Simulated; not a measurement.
**ScAg: stiffness from a series of strains**

```yaml
crystal:
  lattice:
    - [3.41200, 0.00000, 0.00000]
    - [0.00000, 3.41200, 0.00000]
    - [0.00000, 0.00000, 3.41200]
  atoms:
    - { symbol: Sc, position: [0.50000, 0.50000, 0.50000] }
    - { symbol: Ag, position: [0.00000, 0.00000, 0.00000] }
```

Atom numbers follow the list: Sc1, Ag2.

The cell is COD entry 1509537, as deposited and not checked against the literature; nothing was relaxed.

These are results of DFT, PBEsol, all-electron LAPW, scalar-relativistic, not measurements.

Sampling and basis: a Γ-centred 10×10×10 k mesh, Fermi–Dirac smearing of 0.05 eV, basis error target 0.5 meV/atom, no spin polarisation.

The strain is applied along the Cartesian axes of the cell as listed (the other components stay zero). Fractional coordinates are held (clamped ions).

σ is the change of stress from the unstrained cell, whose pressure is -2.17 GPa (positive in compression); in σ tension is positive, so slopes are stress–strain coefficients at that pressure. In a metal the k mesh adds noise.

Only quantities that a quadratic follows smoothly over the whole series are listed; rougher ones are left out.

```csv
εxx = εyy,σzz (GPa),σxx (GPa)
-0.0200,-3.38,-3.73
0.0000,0.00,0.00
0.0100,1.41,1.63
0.0200,2.65,3.12
```

Problem. Fit the series and read off the stiffness at zero strain.

Solution. Least-squares fits y = p0 + p1 x + p2 x² to the rows give σzz (GPa): p1 = 151, p2 = -910; σxx (GPa): p1 = 171, p2 = -760. So 2 C12 = 151 GPa and C11 + C12 = 171 GPa.

Problem. One run, at εxx = εyy = -0.0100, is withheld. Predict its row.

Solution. The fits give -1.60, -1.79; the run gave -1.59, -1.79.

Timing: 5 timed runs behind this (inputs of 2 atoms) needed 9.9 to 29 s of wall time each (median 28 s), on one thread of Arm Neoverse V1 or Intel Xeon 6975P-C (Granite Rapids). Launch command: `dft run input.yaml --threads 1 --pin off --max-ram 3072MiB --backend cpu --events-out ev --progress --plain --runs-dir out`. The hosts were shared, so the times are rough. The program was a development build.
